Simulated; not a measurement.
Which way does GaAs + YN ⇌ GaN + YAs run?

Plane-wave DFT with scalar-relativistic PAW potentials, cutoff 420 eV, Γ-centred meshes chosen by cell and gap, Gaussian smearing with energies taken to zero width. Every cell was relaxed (cell and atoms) in a run of its own, within the symmetry of its start. Functional: PBE.

Total energies hold large constants for each element; a whole number of eV per atom of each element is taken off below, which cancels in a balanced reaction.

| compound | lowest structure computed | structures tried | V (Å³/atom) | gap on mesh (eV) | E (eV per formula unit, common shift removed) |
| --- | --- | --- | --- | --- | --- |
| GaAs | F-43m | 7 | 23.71 | 0.16 | -0.8596 |
| YN | Fm-3m | 5 | 14.76 | 0.21 | -3.0810 |
| GaN | P6_3mc | 7 | 11.76 | 1.71 | -0.9188 |
| YAs | Fm-3m | 6 | 24.71 | 0.00 | -2.9449 |

Work out the reaction energy at 0 K.

ΔE = E(GaN) + E(YAs) − E(GaAs) − E(YN) = 0.077 eV, or 7.4 kJ per mole of reaction (19.2 meV/atom). The left side is lower: Ga takes As and Y takes N. Pauling's electronegativities (Y 1.22, Ga 1.81; As 2.18, N 3.04) would pair Y with N, the most ionic bond; the result follows that. All four are computed as solids; where they are solids at ordinary conditions entropy changes little. A lower structure that wasn't tried would shift the value, and mixed crystals may lie lower than either side.

Run times: 4 timed runs behind this (PBE cell relaxation; inputs of 2 to 4 atoms) took 4.9 to 35 s of wall time each, on 1 to 4 threads of various AMD EPYC, Arm Neoverse and Intel Xeon processors. Launch command of the longest: `dft run input.yaml --threads 4 --pin off --max-ram 8192MiB --backend cpu --events-out ev --progress --plain --runs-dir out`. The hosts were shared, and the program was a development build.
